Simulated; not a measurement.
## Formation energy of Cs2ThCl6

Level of theory: DFT, r²SCAN, scalar-relativistic, no spin polarisation; plane waves to 500 eV with PAW datasets, Γ-centred 4×4×4 mesh, 0.05 eV Gaussian smearing. The datasets are the program's generated set soft_2.

The chain of runs began from a cell as deposited in COD, expanded in volume.

It takes space group P-3m1 (No. 164, trigonal). Conventional cell: a = 7.645 Å, b = 7.645 Å, c = 6.097 Å, α = 90.00°, β = 90.00°, γ = 120.00°. Cs (site symmetry 3m) is surrounded by 12 Cl at 3.70 to 3.83 Å. Th (site symmetry -3m) has 6 Cl at 2.69 Å as nearest neighbours. Cl (site symmetry m) is surrounded by 1 Th at 2.69 Å. (Shells end 15 % past the nearest neighbour.)

The elements were computed in their standard states (gases as isolated molecules) with the same datasets, cutoff and functional (metals past bismuth relaxed, though not below 94.5 % of their measured volumes, the rest of the way estimated from pressure and bulk modulus). Total energies depend on the potentials used, so only differences within one code and one set of settings carry meaning.

Energy of the relaxed cell (9 atoms, smearing extrapolated to zero): -31139.986 eV. Elements, in eV/atom: Cs -5685.921, Th -13244.567, Cl -1083.518.

Task: What is the formation energy?

Result: [-31139.986 − (2 × -5685.921 + 1 × -13244.567 + 6 × -1083.518)] / 9 = -2.50 eV/atom, or -241 kJ per mole of atoms.

The value is for 0 K, without zero-point energy and without any correction for the binding of gas molecules. Uncorrected semilocal values for oxides, chalcogenides and halides often miss by tenths of an eV an atom. A negative value shows stability against the elements alone, not against other compounds or structures.

Formal charges Cs⁺, Th⁴⁺, Cl⁻ balance and leave closed shells on every ion, so a band insulator is expected, and the gap is 5.21 eV.

Semilocal functionals underestimate band gaps, commonly by a third or more. Scalar-relativistic only: spin–orbit splittings of the heavy atoms' levels are missing.

Wall time of the runs with 9 atoms in the input, where recorded: r2SCAN fixed-volume relaxation (5 runs), 14 to 17 s each; r2SCAN single point, 20 s. They ran on 8 threads (processor not recorded). The times give a sense of scale, and aren't a controlled comparison. The program was a development build.
